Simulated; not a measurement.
## Energy landscape near a SrAl₂ structure

Level of theory: DFT PBEsol, scalar-relativistic, plane waves, PAW.

Plane waves to 420 eV, a k mesh through Γ of 6×6×6 on the computed 6-atom cell and Gaussian smearing (0.10 eV); no spin polarisation.

Reference cell:

```
CELL_PARAMETERS angstrom
0.00000 4.12875 4.12875
4.12875 0.00000 4.12875
4.12875 4.12875 0.00000
ATOMIC_POSITIONS crystal
Sr 0.00000 0.00000 0.00000
Sr 0.25000 0.25000 0.25000
Al 0.62500 0.62500 0.62500
Al 0.12500 0.62500 0.62500
Al 0.62500 0.12500 0.62500
Al 0.62500 0.62500 0.12500
```

Each variant moves atoms of this cell by the vectors given, if any (Å), and then applies a symmetric strain (tensor components, Cartesian axes). The reference cell isn't relaxed at this level. Energies are per atom at zero smearing, counted from the lowest variant. Pressure is positive in compression.

1. strain (xx yy zz yz xz xy, %) 3.37 4.61 5.13 0.27 0.94 0.26; moves: Sr1 (0.006, -0.037, 0.038); Sr2 (0.051, -0.007, 0.039); Al3 (-0.048, 0.038, -0.042); Al4 (-0.065, 0.005, -0.050); Al5 (0.044, -0.001, -0.004); Al6 (0.012, 0.002, 0.019)
2. strain (xx yy zz yz xz xy, %) 2.81 1.31 1.31 0.00 0.00 0.00; moves: Sr1 (0.014, 0.000, 0.000); Sr2 (0.014, 0.000, 0.000); Al3 (-0.007, 0.018, 0.030); Al4 (-0.007, -0.018, -0.030); Al5 (-0.007, -0.030, 0.018); Al6 (-0.007, 0.030, -0.018)
3. strain (xx yy zz yz xz xy, %) 6.58 6.58 0.58 0.00 0.00 0.00; moves: Sr1 (0.000, 0.000, -0.009); Sr2 (0.000, 0.000, -0.009); Al3 (0.017, 0.071, 0.005); Al4 (-0.071, 0.017, 0.005); Al5 (0.071, -0.017, 0.005); Al6 (-0.017, -0.071, 0.005)

| result | ΔE (meV/atom) | P (GPa) | largest force (eV/Å) |
| --- | --- | --- | --- |
| A | 0.0 | -3.49 | 0.13 |
| B | 61.5 | -5.69 | 0.23 |
| C | 69.7 | -5.70 | 0.09 |

(1) Which variant gave which result?

## Answers

(1) A is 2, B is 1, C is 3. The pressure falls as the cell grows: from the smallest volume to the largest the variants are 2, 1, 3.

Timing: 3 timed runs behind this (PBEsol single point; inputs of 6 atoms) needed 14 to 46 s of wall time each, on one thread (processor not recorded). Launch command: `dft run input.yaml --threads 1 --pin off --max-ram 1331MiB --backend cpu --events-out ev --progress --plain --runs-dir out`. The program was a development build.
